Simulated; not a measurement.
Crystal: In2Au.

```xyz
3
Lattice="0.0000 3.2510 3.2510 3.2510 0.0000 3.2510 3.2510 3.2510 0.0000" Properties=species:S:1:pos:R:3 pbc="T T T"
Au    0.0000    0.0000    0.0000
In    4.8765    4.8765    4.8765
In    1.6255    1.6255    1.6255
```

| Item | Value |
| --- | --- |
| Program | unnamed code |
| Task | relaxation of cell and atoms |
| Functional | BLYP |
| Potentials or basis | built-in PAW |
| Cutoff | 420 eV (not typed: the program's choice for these potentials) |
| k mesh | 7 × 7 × 7 |
| Occupations | fermi-dirac, width 0.05 eV |
| Spin | no spin polarisation |

At the start: volume 22.91 Å³/atom.

How do energy, volume and symmetry change on relaxing?

It ends after 5 steps and the volume is 27.80 Å³/atom (+21.4 %); space group Fm-3m (No. 225, to 0.05 Å).

Step by step:
| step | energy change (eV) | largest force (eV/Å) | volume (Å³) |
| --- | --- | --- | --- |
| 1 | 0.0000 | 0.0000 | 68.72 |
| 2 | -0.4279 | 0.0000 | 79.27 |
| 3 | -0.4496 | 0.0000 | 81.86 |
| 4 | -0.4525 | 0.0000 | 83.41 |
| 5 | -0.4555 | 0.0000 | 83.41 |

Final structure:
```
CELL_PARAMETERS angstrom
0.00000 3.46787 3.46787
3.46787 0.00000 3.46787
3.46787 3.46787 0.00000
ATOMIC_POSITIONS crystal
Au 0.00000 0.00000 0.00000
In 0.75000 0.75000 0.75000
In 0.25000 0.25000 0.25000
```

Caveat: the volume moved by over 15 %; the plane-wave basis is chosen anew once the cell has moved, so the energies of steps on either side of that aren't comparable; the volume moved by +21 % from the deposited cell, more than functionals usually miss; the PAW data sets come from PBE, with cores solved anew for the run's functional, which leaves a small shift of forces and pressure.

Time and hardware: the BLYP cell relaxation behind this (3 atoms in its input) took 6.6 s of wall time on 2 threads of Arm Neoverse V2, with a peak memory of 0.38 GiB. Launch command: `dft run input.yaml --threads 2 --pin off --max-ram 5632MiB --backend cpu --events-out ev --progress --plain --runs-dir out`. The host was shared, and the program was a development build.
